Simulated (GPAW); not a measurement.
# CsPbCl3 (Pm-3m) in GPAW: further runs

The runs below take CsPbCl3 through relaxation of cell and atoms, with PBEsol.

Everything below comes from runs of GPAW 26.7.0. Logs are shortened: lines on timing, memory, paths and dates and some standing lists are left out, and cuts for length are marked. The log counts tension as positive stress, the text compression.

## Step 1: The crystal as given

Symmetry: Pm-3m, No. 221, cubic system. Conventional cell: a = 5.605 Å, b = 5.605 Å, c = 5.605 Å, α = 90.00°, β = 90.00°, γ = 90.00°. Around Pb (site symmetry m-3m) lie 6 Cl at 2.80 Å. Around Cs (site symmetry m-3m) lie 12 Cl at 3.96 Å. Around Cl (site symmetry 4/mmm) lie 2 Pb at 2.80 Å.

## Step 2: Relaxation of cell and atoms, PBEsol, target pressure 10 GPa, at which the enthalpy is minimised

Input file run.py:

```python
from ase import Atoms
from ase.filters import FrechetCellFilter
from ase.io import write
from ase.optimize import BFGS
from ase.units import GPa
from gpaw import GPAW, PW, setup_paths

setup_paths.insert(0, '.')

atoms = Atoms(['Pb', 'Cs', 'Cl', 'Cl', 'Cl'],
              cell=[[5.605, 0.0, 0.0],
                    [0.0, 5.605, 0.0],
                    [0.0, 0.0, 5.605]],
              scaled_positions=[[0.5, 0.5, 0.5],
                                [0.0, 0.0, 0.0],
                                [0.5, 0.0, 0.5],
                                [0.0, 0.5, 0.5],
                                [0.5, 0.5, 0.0]],
              pbc=True)

calc = GPAW(mode=PW(600),
            xc='PBEsol',
            kpts={'size': (5, 5, 5), 'gamma': True},
            occupations={'name': 'fermi-dirac', 'width': 0.05},
            nbands=37,
            convergence={'density': 1e-05, 'forces': 0.0001},
            maxiter=150,
            txt='gpaw.txt')
atoms.calc = calc
opt = BFGS(FrechetCellFilter(atoms, scalar_pressure=10 * GPa), trajectory='relax.traj', logfile='-')
done = opt.run(fmax=0.02, steps=60)
calc.write('gs.gpw')
write('result.traj', atoms)
print('Converged:', done)
print('Cell:', atoms.cell.cellpar().round(4))
print('Volume:', round(atoms.get_volume(), 4))
print(atoms.get_scaled_positions().round(5))
```

Potentials or basis: PAW data sets generated in the run's folder for this functional, pw.

Run with:

```sh
$ gpaw-setup -f PBEsol Cl Cs Pb
$ OMP_NUM_THREADS=1 python run.py
```

gpaw.txt:

```text
__  _  _
 | _ |_)|_||  |
 |__||  | ||/\| - 26.7.0

Input parameters:
  mode=PW(ecut=600.0),
  convergence={'density': 1e-05, 'forces': 0.0001},
  kpts=MonkhorstPack(size=(5, 5, 5), gamma=True),
  maxiter=150,
  nbands=37,
  occupations=Occupations(name='fermi-dirac', width=0.05),
  xc=XC(name='PBEsol')

Diagonalizing LCAO Hamiltonian
Converting LCAO to pw mode
    .-------------.
   /|             |
  / |             |
 *  |             |
 |  |             |
 | Cl    Pb       |
 |  |   Cl        |
 |  .-------------.
 | /     Cl      /
 |/             /
 Cs------------*

Atoms  # Å, Bohr magnetons
|   | symbol |        x |        y |        z |    initial magnetic moments |
|---|--------|----------|----------|----------|-----------------------------|
| 0 |     Pb | 2.802500 | 2.802500 | 2.802500 | ( 0.0000,  0.0000,  0.0000) |
| 1 |     Cs | 0.000000 | 0.000000 | 0.000000 | ( 0.0000,  0.0000,  0.0000) |
| 2 |     Cl | 2.802500 | 0.000000 | 2.802500 | ( 0.0000,  0.0000,  0.0000) |
| 3 |     Cl | 0.000000 | 2.802500 | 2.802500 | ( 0.0000,  0.0000,  0.0000) |
| 4 |     Cl | 2.802500 | 2.802500 | 0.000000 | ( 0.0000,  0.0000,  0.0000) |

Unit cell  # Å
| periodic |        x |        y |        z |  lengths |    angles |
|----------|----------|----------|----------|----------|-----------|
|      yes | 5.605000 | 0.000000 | 0.000000 | 5.605000 | 90.000000 |
|      yes | 0.000000 | 5.605000 | 0.000000 | 5.605000 | 90.000000 |
|      yes | 0.000000 | 0.000000 | 5.605000 | 5.605000 | 90.000000 |

Number of symmetries: 48
Symmetry operations  # r_c * U_cc + t_c -> r_c
|    | kind |            matrix            |
|----|------|------------------------------|
|  0 |  E   |  1, 0, 0,  0, 1, 0,  0, 0, 1 |
|  1 |  σ   |  1, 0, 0,  0, 1, 0,  0, 0,-1 |
|  2 |  σ   |  1, 0, 0,  0, 0, 1,  0, 1, 0 |
|  3 |  C4  |  1, 0, 0,  0, 0, 1,  0,-1, 0 |
|  4 |  C4  |  1, 0, 0,  0, 0,-1,  0, 1, 0 |
|  5 |  σ   |  1, 0, 0,  0, 0,-1,  0,-1, 0 |
|  6 |  σ   |  1, 0, 0,  0,-1, 0,  0, 0, 1 |
|  7 |  C2  |  1, 0, 0,  0,-1, 0,  0, 0,-1 |
|  8 |  σ   |  0, 1, 0,  1, 0, 0,  0, 0, 1 |
|  9 |  C2  |  0, 1, 0,  1, 0, 0,  0, 0,-1 |
| 10 |  C3  |  0, 1, 0,  0, 0, 1,  1, 0, 0 |
| 11 |  S6  |  0, 1, 0,  0, 0, 1, -1, 0, 0 |
| 12 |  S6  |  0, 1, 0,  0, 0,-1,  1, 0, 0 |
| 13 |  C3  |  0, 1, 0,  0, 0,-1, -1, 0, 0 |
[... 252 lines left out ...]
Stress tensor  # eV/Ang^3
|         x |         y |         z |
|-----------|-----------|-----------|
| -0.000099 |  0.000000 |  0.000000 |
|  0.000000 | -0.000099 |  0.000000 |
|  0.000000 |  0.000000 | -0.000099 |

Forces  # eV/Ang
|        x |        y |       z |
|----------|----------|---------|
| -0.00000 | -0.00000 | 0.00000 |  # Pb   0
|  0.00000 |  0.00000 | 0.00000 |  # Cs   1
|  0.00000 |  0.00000 | 0.00000 |  # Cl   2
|  0.00000 |  0.00000 | 0.00000 |  # Cl   3
|  0.00000 | -0.00000 | 0.00000 |  # Cl   4

Interpolating wave functions to new cell
    .-------------.
   /|             |
  / |             |
 *  |             |
 |  |             |
 | Cl    Pb       |
 |  |   Cl        |
 |  .-------------.
 | /     Cl      /
 |/             /
 Cs------------*

Atoms  # Å, Bohr magnetons
|   | symbol |        x |        y |        z |    initial magnetic moments |
|---|--------|----------|----------|----------|-----------------------------|
| 0 |     Pb | 2.784982 | 2.784982 | 2.784982 | ( 0.0000,  0.0000,  0.0000) |
| 1 |     Cs | 0.000000 | 0.000000 | 0.000000 | ( 0.0000,  0.0000,  0.0000) |
| 2 |     Cl | 2.784982 | 0.000000 | 2.784982 | ( 0.0000,  0.0000,  0.0000) |
| 3 |     Cl | 0.000000 | 2.784982 | 2.784982 | ( 0.0000,  0.0000,  0.0000) |
| 4 |     Cl | 2.784982 | 2.784982 | 0.000000 | ( 0.0000,  0.0000,  0.0000) |

Unit cell  # Å
| periodic |        x |        y |        z |  lengths |    angles |
|----------|----------|----------|----------|----------|-----------|
|      yes | 5.569965 | 0.000000 | 0.000000 | 5.569965 | 90.000000 |
|      yes | 0.000000 | 5.569965 | 0.000000 | 5.569965 | 90.000000 |
|      yes | 0.000000 | 0.000000 | 5.569965 | 5.569965 | 90.000000 |

Number of symmetries: 48
Symmetry operations  # r_c * U_cc + t_c -> r_c
|    | kind |            matrix            |
|----|------|------------------------------|
|  0 |  E   |  1, 0, 0,  0, 1, 0,  0, 0, 1 |
|  1 |  σ   |  1, 0, 0,  0, 1, 0,  0, 0,-1 |
|  2 |  σ   |  1, 0, 0,  0, 0, 1,  0, 1, 0 |
|  3 |  C4  |  1, 0, 0,  0, 0, 1,  0,-1, 0 |
|  4 |  C4  |  1, 0, 0,  0, 0,-1,  0, 1, 0 |
|  5 |  σ   |  1, 0, 0,  0, 0,-1,  0,-1, 0 |
|  6 |  σ   |  1, 0, 0,  0,-1, 0,  0, 0, 1 |
|  7 |  C2  |  1, 0, 0,  0,-1, 0,  0, 0,-1 |
|  8 |  σ   |  0, 1, 0,  1, 0, 0,  0, 0, 1 |
|  9 |  C2  |  0, 1, 0,  1, 0, 0,  0, 0,-1 |
| 10 |  C3  |  0, 1, 0,  0, 0, 1,  1, 0, 0 |
| 11 |  S6  |  0, 1, 0,  0, 0, 1, -1, 0, 0 |
| 12 |  S6  |  0, 1, 0,  0, 0,-1,  1, 0, 0 |
| 13 |  C3  |  0, 1, 0,  0, 0,-1, -1, 0, 0 |
[... 269 lines left out ...]
         Cl    Pb
             Cl

               Cl
       Cs

Atoms  # Å, Bohr magnetons
|   | symbol |         x |         y |         z |    initial magnetic moments |
|---|--------|-----------|-----------|-----------|-----------------------------|
| 0 |     Pb |  2.675782 |  2.675782 |  2.675782 | ( 0.0000,  0.0000,  0.0000) |
| 1 |     Cs |  0.000000 |  0.000000 | -0.000000 | ( 0.0000,  0.0000,  0.0000) |
| 2 |     Cl |  2.675782 | -0.000000 |  2.675782 | ( 0.0000,  0.0000,  0.0000) |
| 3 |     Cl | -0.000000 |  2.675782 |  2.675782 | ( 0.0000,  0.0000,  0.0000) |
| 4 |     Cl |  2.675782 |  2.675782 | -0.000000 | ( 0.0000,  0.0000,  0.0000) |

Unit cell  # Å
| periodic |         x |         y |        z |  lengths |    angles |
|----------|-----------|-----------|----------|----------|-----------|
|      yes |  5.351563 | -0.000000 | 0.000000 | 5.351563 | 90.000000 |
|      yes | -0.000000 |  5.351563 | 0.000000 | 5.351563 | 90.000000 |
|      yes |  0.000000 | -0.000000 | 5.351563 | 5.351563 | 90.000000 |
[... 289 lines left out ...]
         Cl    Pb
             Cl

               Cl
       Cs

Atoms  # Å, Bohr magnetons
|   | symbol |        x |         y |         z |    initial magnetic moments |
|---|--------|----------|-----------|-----------|-----------------------------|
| 0 |     Pb | 2.578599 |  2.578599 |  2.578599 | ( 0.0000,  0.0000,  0.0000) |
| 1 |     Cs | 0.000000 |  0.000000 | -0.000000 | ( 0.0000,  0.0000,  0.0000) |
| 2 |     Cl | 2.578599 | -0.000000 |  2.578599 | ( 0.0000,  0.0000,  0.0000) |
| 3 |     Cl | 0.000000 |  2.578599 |  2.578599 | ( 0.0000,  0.0000,  0.0000) |
| 4 |     Cl | 2.578599 |  2.578599 |  0.000000 | ( 0.0000,  0.0000,  0.0000) |

Unit cell  # Å
| periodic |         x |         y |        z |  lengths |    angles |
|----------|-----------|-----------|----------|----------|-----------|
|      yes |  5.157198 | -0.000000 | 0.000000 | 5.157198 | 90.000000 |
|      yes |  0.000000 |  5.157198 | 0.000000 | 5.157198 | 90.000000 |
|      yes | -0.000000 | -0.000000 | 5.157198 | 5.157198 | 90.000000 |
[... 289 lines left out ...]
         Cl    Pb
             Cl

               Cl
       Cs

Atoms  # Å, Bohr magnetons
|   | symbol |        x |         y |         z |    initial magnetic moments |
|---|--------|----------|-----------|-----------|-----------------------------|
| 0 |     Pb | 2.595749 |  2.595749 |  2.595749 | ( 0.0000,  0.0000,  0.0000) |
| 1 |     Cs | 0.000000 |  0.000000 | -0.000000 | ( 0.0000,  0.0000,  0.0000) |
| 2 |     Cl | 2.595749 | -0.000000 |  2.595749 | ( 0.0000,  0.0000,  0.0000) |
| 3 |     Cl | 0.000000 |  2.595749 |  2.595749 | ( 0.0000,  0.0000,  0.0000) |
| 4 |     Cl | 2.595749 |  2.595749 |  0.000000 | ( 0.0000,  0.0000,  0.0000) |

Unit cell  # Å
| periodic |         x |         y |        z |  lengths |    angles |
|----------|-----------|-----------|----------|----------|-----------|
|      yes |  5.191499 | -0.000000 | 0.000000 | 5.191499 | 90.000000 |
|      yes |  0.000000 |  5.191499 | 0.000000 | 5.191499 | 90.000000 |
|      yes | -0.000000 |  0.000000 | 5.191499 | 5.191499 | 90.000000 |
[... 277 lines left out ...]
Forces  # eV/Ang
|        x |        y |        z |
|----------|----------|----------|
|  0.00000 |  0.00000 |  0.00000 |  # Pb   0
|  0.00000 |  0.00000 |  0.00000 |  # Cs   1
| -0.00000 |  0.00000 | -0.00000 |  # Cl   2
|  0.00000 | -0.00000 | -0.00000 |  # Cl   3
|  0.00000 | -0.00000 |  0.00000 |  # Cl   4

# Writing to gs.gpw (mode='')
```

Run time: 3 min. Hardware: 1 thread of Arm Neoverse V1, shared host; peak memory 0.28 GiB.

What came out:

```yaml
Free_energy: -17.6056 eV
Relaxed_volume: 27.98 Å³/atom
Relaxed_cell: a = 5.191 Å, b = 5.191 Å, c = 5.191 Å, α = 90.00°, β = 90.00°, γ = 90.00°
Space_group_after_relaxing_to_0.05_Å: Pm-3m (No. 221)
Energy_change_on_relaxing_the_enthalpy_is_what_falls: +184.2 meV/atom
Ionic_steps: 5
Pressure_after_relaxing: 9.9 GPa
Band_gap_on_the_k_mesh: 2.15 eV, direct
```

Step by step:
```csv
step,energy change (eV),largest force (eV/Å),pressure (GPa),volume (Å³)
1,0.0000,0.0000,0.02,176.09
2,0.0066,0.0000,0.51,172.81
3,0.3153,0.0000,4.86,153.26
4,1.1043,0.0000,11.25,137.16
5,0.9212,0.0000,9.90,139.92
```

Final structure:
```
Pb Cs Cl
1.0
     5.19150    0.00000    0.00000
     0.00000    5.19150    0.00000
     0.00000    0.00000    5.19150
Pb Cs Cl
1 1 3
Direct
  0.50000 0.50000 0.50000
  0.00000 0.00000 0.00000
  0.50000 0.00000 0.50000
  0.00000 0.50000 0.50000
  0.50000 0.50000 0.00000
```

Levels at points of the mesh, in eV from the valence-band top:
```
           k point  band 20  band 21  band 22  band 23  band 24  band 25
(0.00, 0.00, 0.00)    -3.44    -3.44    -3.44     2.87     3.21     3.21
```

Caveat: the real-space grid changes only in steps as the cell moves; the volume moved by over 15 % at a fixed basis, so the end points are rough; spin-orbit coupling is left out, which as a rule narrows the gap of such compounds by several tenths of an eV; an odd mesh through Γ misses points on the zone boundary, where band edges often lie. PBEsol gaps usually lie below the measured ones, often by a third to a half.

## Step 3: Relaxation of cell and atoms, PBEsol, target pressure 20 GPa, at which the enthalpy is minimised

Changes to run.py since step 2:

```diff
@@ -29,3 +29,3 @@
 atoms.calc = calc
-opt = BFGS(FrechetCellFilter(atoms, scalar_pressure=10 * GPa), trajectory='relax.traj', logfile='-')
+opt = BFGS(FrechetCellFilter(atoms, scalar_pressure=20 * GPa), trajectory='relax.traj', logfile='-')
 done = opt.run(fmax=0.02, steps=60)
```

Potentials or basis: PAW data sets generated in the run's folder for this functional, pw.

Run with:

```sh
$ gpaw-setup -f PBEsol Cl Cs Pb
$ OMP_NUM_THREADS=1 python run.py
```

gpaw.txt:

```text
__  _  _
 | _ |_)|_||  |
 |__||  | ||/\| - 26.7.0

Input parameters:
  mode=PW(ecut=600.0),
  convergence={'density': 1e-05, 'forces': 0.0001},
  kpts=MonkhorstPack(size=(5, 5, 5), gamma=True),
  maxiter=150,
  nbands=37,
  occupations=Occupations(name='fermi-dirac', width=0.05),
  xc=XC(name='PBEsol')

Diagonalizing LCAO Hamiltonian
Converting LCAO to pw mode
    .-------------.
   /|             |
  / |             |
 *  |             |
 |  |             |
 | Cl    Pb       |
 |  |   Cl        |
 |  .-------------.
 | /     Cl      /
[... 344 lines left out ...]
|  6 |  σ   |  1, 0, 0,  0,-1, 0,  0, 0, 1 |
|  7 |  C2  |  1, 0, 0,  0,-1, 0,  0, 0,-1 |
|  8 |  σ   |  0, 1, 0,  1, 0, 0,  0, 0, 1 |
[... 280 lines left out ...]
Atoms  # Å, Bohr magnetons
|   | symbol |         x |         y |         z |    initial magnetic moments |
|---|--------|-----------|-----------|-----------|-----------------------------|
| 0 |     Pb |  2.659030 |  2.659030 |  2.659030 | ( 0.0000,  0.0000,  0.0000) |
| 1 |     Cs | -0.000000 | -0.000000 | -0.000000 | ( 0.0000,  0.0000,  0.0000) |
| 2 |     Cl |  2.659030 |  0.000000 |  2.659030 | ( 0.0000,  0.0000,  0.0000) |
| 3 |     Cl |  0.000000 |  2.659030 |  2.659030 | ( 0.0000,  0.0000,  0.0000) |
| 4 |     Cl |  2.659030 |  2.659030 |  0.000000 | ( 0.0000,  0.0000,  0.0000) |

Unit cell  # Å
| periodic |        x |         y |         z |  lengths |    angles |
|----------|----------|-----------|-----------|----------|-----------|
|      yes | 5.318059 | -0.000000 |  0.000000 | 5.318059 | 90.000000 |
|      yes | 0.000000 |  5.318059 | -0.000000 | 5.318059 | 90.000000 |
|      yes | 0.000000 |  0.000000 |  5.318059 | 5.318059 | 90.000000 |

Number of symmetries: 48
Symmetry operations  # r_c * U_cc + t_c -> r_c
|    | kind |            matrix            |
|----|------|------------------------------|
|  0 |  E   |  1, 0, 0,  0, 1, 0,  0, 0, 1 |
|  1 |  σ   |  1, 0, 0,  0, 1, 0,  0, 0,-1 |
|  2 |  σ   |  1, 0, 0,  0, 0, 1,  0, 1, 0 |
|  3 |  C4  |  1, 0, 0,  0, 0, 1,  0,-1, 0 |
|  4 |  C4  |  1, 0, 0,  0, 0,-1,  0, 1, 0 |
|  5 |  σ   |  1, 0, 0,  0, 0,-1,  0,-1, 0 |
|  6 |  σ   |  1, 0, 0,  0,-1, 0,  0, 0, 1 |
|  7 |  C2  |  1, 0, 0,  0,-1, 0,  0, 0,-1 |
|  8 |  σ   |  0, 1, 0,  1, 0, 0,  0, 0, 1 |
[... 1192 lines left out ...]
Forces  # eV/Ang
|        x |        y |        z |
|----------|----------|----------|
|  0.00000 |  0.00000 | -0.00000 |  # Pb   0
| -0.00000 |  0.00000 | -0.00000 |  # Cs   1
|  0.00000 | -0.00000 | -0.00000 |  # Cl   2
| -0.00000 |  0.00000 |  0.00000 |  # Cl   3
| -0.00000 |  0.00000 | -0.00000 |  # Cl   4

# Writing to gs.gpw (mode='')
```

Wall time 3.5 min (1 thread of Arm Neoverse V1, shared host); peak memory 0.28 GiB.

What came out:

```yaml
Free_energy: -16.1477 eV
Relaxed_volume: 24.77 Å³/atom
Relaxed_cell: a = 4.985 Å, b = 4.985 Å, c = 4.985 Å, α = 90.00°, β = 90.00°, γ = 90.00°
Space_group_after_relaxing_to_0.05_Å: Pm-3m (No. 221)
Energy_change_on_relaxing_the_enthalpy_is_what_falls: +475.8 meV/atom
Ionic_steps: 6
Pressure_after_relaxing: 19.9 GPa
Band_gap_on_the_k_mesh: 1.77 eV, direct
```

The path:
```tsv
step	energy change (eV)	largest force (eV/Å)	pressure (GPa)	volume (Å³)
1	0.0000	0.0000	0.02	176.09
2	0.0237	0.0000	1.06	169.58
3	0.4115	0.0000	5.76	150.40
4	1.3948	0.0000	13.32	133.40
5	2.5585	0.0000	21.11	122.46
6	2.3791	0.0000	19.94	123.86
```

Final structure:
```
Pb Cs Cl
1.0
     4.98475    0.00000    0.00000
     0.00000    4.98475    0.00000
     0.00000    0.00000    4.98475
Pb Cs Cl
1 1 3
Cartesian
  2.4924 2.4924 2.4924
  0.0000 0.0000 0.0000
  2.4924 0.0000 2.4924
  0.0000 2.4924 2.4924
  2.4924 2.4924 0.0000
```

Levels at points of the mesh, in eV from the valence-band top:
```tsv
k point	band 20	band 21	band 22	band 23	band 24	band 25
(0.00, 0.00, 0.00)	-4.23	-4.23	-4.23	2.29	2.29	2.45
```

Caveat: the real-space grid changes only in steps as the cell moves; the volume moved by over 15 % at a fixed basis, so the end points are rough; spin-orbit coupling is left out, which as a rule narrows the gap of such compounds by several tenths of an eV; an odd mesh through Γ misses points on the zone boundary, where band edges often lie.

## Step 4: Relaxation of cell and atoms, PBEsol, target pressure 30 GPa, at which the enthalpy is minimised

Changes to run.py since step 3:

```diff
@@ -29,3 +29,3 @@
 atoms.calc = calc
-opt = BFGS(FrechetCellFilter(atoms, scalar_pressure=20 * GPa), trajectory='relax.traj', logfile='-')
+opt = BFGS(FrechetCellFilter(atoms, scalar_pressure=30 * GPa), trajectory='relax.traj', logfile='-')
 done = opt.run(fmax=0.02, steps=60)
```

Run with:

```sh
$ gpaw-setup -f PBEsol Cl Cs Pb
$ OMP_NUM_THREADS=1 python run.py
```

Run time: 3.9 min. Hardware: 1 thread of Arm Neoverse V1, shared host; peak memory 0.28 GiB.

It converged, with:

- Free energy: -14.5796 eV
- Relaxed volume: 22.74 Å³/atom
- Relaxed cell: a = 4.845 Å, b = 4.845 Å, c = 4.845 Å, α = 90.00°, β = 90.00°, γ = 90.00°
- Space group after relaxing (to 0.05 Å): Pm-3m (No. 221)
- Energy change on relaxing (the enthalpy is what falls): +789.4 meV/atom
- Ionic steps: 7
- Pressure after relaxing: 30.0 GPa
- Band gap on the k mesh: 1.54 eV, direct

Step by step:
| step | energy change (eV) | largest force (eV/Å) | pressure (GPa) | volume (Å³) |
| --- | --- | --- | --- | --- |
| 1 | 0.0000 | 0.0000 | 0.02 | 176.09 |
| 2 | 0.0517 | 0.0000 | 1.65 | 166.42 |
| 3 | 0.5219 | 0.0000 | 6.73 | 147.60 |
| 4 | 1.6148 | 0.0000 | 14.84 | 130.91 |
| 5 | 3.5180 | 0.0000 | 27.27 | 116.10 |
| 6 | 3.9889 | 0.0000 | 30.26 | 113.49 |
| 7 | 3.9472 | 0.0000 | 30.00 | 113.71 |

Final structure:
```yaml
crystal:
  lattice:
    - [4.84469, 0.00000, 0.00000]
    - [0.00000, 4.84469, 0.00000]
    - [0.00000, 0.00000, 4.84469]
  atoms:
    - { symbol: Pb, position: [0.50000, 0.50000, 0.50000] }
    - { symbol: Cs, position: [0.00000, 0.00000, 0.00000] }
    - { symbol: Cl, position: [0.50000, 0.00000, 0.50000] }
    - { symbol: Cl, position: [0.00000, 0.50000, 0.50000] }
    - { symbol: Cl, position: [0.50000, 0.50000, 0.00000] }
```

Levels at points of the mesh, in eV from the valence-band top:
| k point | band 20 | band 21 | band 22 | band 23 | band 24 | band 25 |
| --- | --- | --- | --- | --- | --- | --- |
| (0.00, 0.00, 0.00) | -4.72 | -4.72 | -4.72 | 1.67 | 1.67 | 2.26 |

Caveat: the real-space grid changes only in steps as the cell moves; the volume moved by over 15 % at a fixed basis, so the end points are rough; spin-orbit coupling is left out, which as a rule narrows the gap of such compounds by several tenths of an eV; an odd mesh through Γ misses points on the zone boundary, where band edges often lie. As with any semilocal functional, this PBEsol gap is likely too small.

## Step 5: Summary

```csv
cell,target pressure,gap on the mesh (eV),pressure (GPa)
relaxed to 10 GPa,10 GPa,2.15,9.9
relaxed to 20 GPa,20 GPa,1.77,19.9
relaxed to 30 GPa,30 GPa,1.54,30.0
```

Alike in all rows: task relaxation of cell and atoms; level PBEsol; potentials or basis PAW data sets generated in the run's folder for this functional, pw; no spin polarisation; k mesh 5 × 5 × 5; cutoff (eV) 600; smearing fermi-dirac 0.05 eV.

Caveats: the real-space grid changes only in steps as the cell moves; the volume moved by over 15 % at a fixed basis, so the end points are rough; spin-orbit coupling is left out, which as a rule narrows the gap of such compounds by several tenths of an eV; an odd mesh through Γ misses points on the zone boundary, where band edges often lie.

Total energies depend on the potentials used, so only differences within one code and one set of settings carry meaning.
